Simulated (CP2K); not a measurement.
Ir in CP2K: the effect of functional

Crystal: Ir.

```
Ir
1.0
     2.70907    0.00000    0.00000
     1.35453    2.34612    0.00000
     1.35453    0.78204    2.21194
Ir
1
Direct
  0.00000 0.00000 0.00000
```

Alike in all runs:

* Program: CP2K 2026.2
* Task: band structure
* Potentials or basis: POTENTIAL_UZH Ir GTH-PBE-q17; TZVP-MOLOPT-PBE-GTH basis
* Density cutoff: 9184 eV
* k mesh: 12 × 12 × 12
* Occupations: fermi-dirac, width 0.05 eV
* Spin: no spin polarisation

**Question.** One run gave: pressure -1.7 GPa. Which functional did it use?
A. PBEsol
B. vdW-DF2
C. OLYP
D. PBE
E. LDA

**Answer.** A.

```csv
functional,pressure (GPa)
PBE,9.2
LDA,-6.2
PBEsol,-1.7
OLYP,0.1
vdW-DF-cx,0.9
vdW-DF2,38.1
r2SCAN,2.6
```

Caveats: the basis of atomic orbitals isn't converged, which shifts pressures, moduli and gaps; the potentials were made for another functional, which shifts forces and pressure (some runs); the pressure on the cell as given is tens of GPa (some runs).

Cost: 7 timed runs behind this took 1.7 to 3.6 min of wall time each (median 1.8 min), on one thread of Arm Neoverse V2. Of these: PBEsol band structure, 1.7 min; r2SCAN band structure, 3.6 min. This isn't a like-for-like benchmark. The hosts were shared, so the times are rough.
